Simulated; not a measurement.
Crystal: NiSe (Sederholmite).

```xyz
4
Lattice="3.6613 0.0000 0.0000 -1.8307 3.1708 0.0000 0.0000 0.0000 5.3562" Properties=species:S:1:pos:R:3 pbc="T T T"
Se    1.8307    1.0569    4.0171
Se    0.0000    2.1139    1.3391
Ni    0.0000    0.0000    2.6781
Ni    0.0000    0.0000    0.0000
```

Below is the output of the program for this cell. Logs are shortened: lines on timing, memory, paths and dates and some standing lists are left out, and cuts for length are marked.

```text
Warning: RAYON_NUM_THREADS=2 ignored (pool sized by the plan → 2); use --threads N
Engine: dft, x86_64-unknown-linux-gnu
Pseudopotentials: kind: paw
Pseudopotential: Se, paw, valence charge 16, recommended cutoff 420 eV (normal), Se.paw
Pseudopotential: Ni, paw, valence charge 18, recommended cutoff 420 eV (normal), Ni.paw
Functional definition: PBE
  parameter kappa = 0.804
  parameter beta = 0.06672455060314922
  exchange = pbe_x(kappa = kappa, mu = beta*pi^2/3)
  correlation = pbe_c(beta = beta)
Crystal: 4 atoms, lattice volume = 62.181 Å³
Basis set: ecut = 420 eV, 1193 PW (Γ), exchange–correlation on 50×50×72 points (8 copies of the dense FFT grid, shifted against one another)
Bands: 42, of which v1, the nominal top of the filled ones, is band 34 counted from 1 (33 counted from 0)
Symmetry: 24 space group operations
Space group: P63/mmc (ITA 194), of the structure as read, at distance tolerance 4.0e-5 Å
Magnetic group: BNS 194.263 (UNI 1493), of the structure as read, at distance tolerance 4.0e-5 Å
k-points: 30 of 320
Non-local potential: Se, projectors of the file, l = 0: 2, l = 1: 2, l = 2: 3, l = 3: 1
Non-local potential: Ni, projectors of the file, l = 0: 3, l = 1: 2, l = 2: 3, l = 3: 1
PAW form: soft (Blöchl's): semilocal exchange-correlation on the pseudo side does not see the compensation charge
PAW one-centre angular grid: Se, 590 points (default); XC on 64 Gauss nodes
PAW one-centre angular grid: Ni, 590 points (default); XC on 64 Gauss nodes
Initial density: superposition of atomic densities (chi_scale 0.1, normalization cell)
Starting moments: Σ|m| = 2 μB on 2 of 4 sites
Initial wavefunctions: pseudopotential atomic-orbital guess
Functional: x = pbe(κ = 0.804, μ = 0.2195149727645171), c = pbe(β = 0.06672455060314922)
iter 1 solved again at ethr=1.78e-3 eV; its pass at ethr=3.10e-3 eV (dr2=1.21e0 eV) is discarded
[... 44 lines left out ...]
Internal energy: -22618.517334 eV  (E = F + TS)
E sigma→0 (E₀):  -22618.517813 eV
Entropy (-TS):   -0.000959 eV (-0.240 meV/atom)
Fermi energy:    14.055504 eV
--- Per-component energies (eV) ---
  E_band       = -1324.507735
  E_kinetic    = 803.978502
  E_local      = -12139.999697  (includes V_loc(G=0)·N_el)
  E_nonlocal   = 97.620429
  E_hartree    = 5483.223885
  E_xc         = -376.692145
  E_vxc        = -413.511523  (∫ρ·V_xc dr)
  E_paw        = -7096.557179  (= ΣΔE_a)
  E_vpaw       = -639.043299  (= ΣTr[D̂ρ^β])
  E_aug_tail   = -0.000129  (compensation charges beyond the density's cutoff)
  E_ewald      = -9390.091001
  E_smearing   = -0.000959  (= −TS)
  E_closure    = -0.000000  (closes the sum)
  Σ components = -22618.518293   (vs F -22618.518293, Δ=0.00e0)
--- Forces (eV/Å), atoms counted from 1 ---
  atom   1  Se    -0.00000000    -0.00000000     0.00000000
  atom   2  Se     0.00000000     0.00000000     0.00000000
  atom   3  Ni    -0.00000000    -0.00000000    -0.00000000
  atom   4  Ni     0.00000000    -0.00000000     0.00000000
  max |Σ_I F_I| component: 9.25e-18 eV/Å
--- Stress (GPa, compression-positive) ---
        0.753468       0.000000      -0.000000
        0.000000       0.753468      -0.000000
       -0.000000      -0.000000      -1.968459
  P = ⅓ Tr σ = -0.1538 GPa (-1.538 kbar)
--- Band table (eV; the first three rows and the last of 60) ---
  k-point 0 ↑: bands = ["-89.0792", "-89.0751", "-49.5207", "-49.5059", "-49.5059", "-49.5011", "-49.5011", "-49.4678", "-34.5008", "-34.5008", "-34.5006", "-34.5006", "-34.4966", "-34.4966", "-34.4941", "-34.4941", "-34.4913", "-34.4911", "-1.5463", "0.7095", "6.8408", "9.6164", "9.6164", "11.1713", "11.7959", "11.7959", "12.0361", "12.0361", "12.7696", "12.7696", "12.7782", "12.7782", "13.8057", "14.0314", "15.5819", "15.5819", "17.0663", "17.3555", "20.4660", "20.4660", "23.8027", "23.8027"]
  k-point 1 ↑: bands = ["-89.0788", "-89.0755", "-49.5156", "-49.5055", "-49.5055", "-49.5015", "-49.5015", "-49.4729", "-34.5008", "-34.5008", "-34.5006", "-34.5006", "-34.4964", "-34.4964", "-34.4943", "-34.4943", "-34.4913", "-34.4911", "-1.3932", "0.3843", "7.4195", "9.7441", "9.7441", "11.1862", "11.4633", "11.4633", "11.8673", "11.8673", "12.5425", "12.5425", "13.1328", "13.5015", "13.5386", "13.5386", "15.4612", "15.4612", "17.4551", "18.1295", "20.4594", "20.4594", "22.4805", "22.4805"]
  k-point 2 ↑: bands = ["-89.0778", "-89.0765", "-49.5043", "-49.5043", "-49.5028", "-49.5028", "-49.5025", "-49.4861", "-34.5008", "-34.5008", "-34.5007", "-34.5007", "-34.4957", "-34.4957", "-34.4949", "-34.4949", "-34.4912", "-34.4912", "-0.9532", "-0.2987", "8.8248", "10.1187", "10.1187", "10.4623", "10.7123", "10.7123", "12.0610", "12.0610", "12.3158", "12.3158", "12.4424", "12.8854", "14.4020", "14.4020", "15.0737", "15.0737", "18.3094", "18.8336", "20.6386", "20.6386", "21.2828", "21.2828"]
  k-point 29 ↓: bands = ["-89.0778", "-89.0765", "-49.5054", "-49.5051", "-49.5039", "-49.5035", "-49.5023", "-49.4860", "-34.5004", "-34.5002", "-34.5000", "-34.4999", "-34.4961", "-34.4958", "-34.4957", "-34.4950", "-34.4904", "-34.4904", "0.4620", "0.5318", "7.4518", "7.8115", "8.4103", "8.9563", "10.4103", "10.4383", "12.1020", "12.2912", "12.3368", "12.4963", "12.6295", "12.7096", "12.9010", "13.1058", "15.1216", "15.5110", "18.8607", "19.8163", "20.1228", "20.9565", "22.2508", "23.0534"]
```

Question: Write the input and the command behind it.

Answer: Single point with PBE, collinear spin, ferromagnetic start. The files as run (others can give the same):

input.yaml
```yaml
crystal:
  lattice:
    - [3.6613, 0.0, 0.0]
    - [-1.83065, 3.1707788109, 0.0]
    - [0.0, 0.0, 5.3562]
  atoms:
    - { symbol: Se, position: [0.6666666667, 0.3333333333, 0.75] }
    - { symbol: Se, position: [0.3333333333, 0.6666666667, 0.25] }
    - { symbol: Ni, position: [0.0, 0.0, 0.5], spin: 1.0 }
    - { symbol: Ni, position: [0.0, 0.0, 0.0], spin: 1.0 }
hamiltonian:
  xc: pbe
  pseudopotentials: { kind: paw }
magnetization:
  spin_polarized: true
kpoints:
  mp_grid: { grid: [8, 8, 5] }
scf:
  occupations: { method: gaussian, width: 0.022 }
output:
  forces: true
  stress: true
  eigenvalues: true
```

Potentials or basis: built-in PAW.
Command:
```sh
$ dft run input.yaml --threads 2 --pin off --max-ram 5632MiB --backend cpu --events-out ev --progress --plain --runs-dir out
```

Caveat: the starting moments weren't kept.

Time and hardware: a run of the PBE single point behind this (4 atoms in its input) took 61 s (wall time) on 2 threads of Arm Neoverse V1, with a peak memory of 0.83 GiB. The host was shared, and the program was a development build.
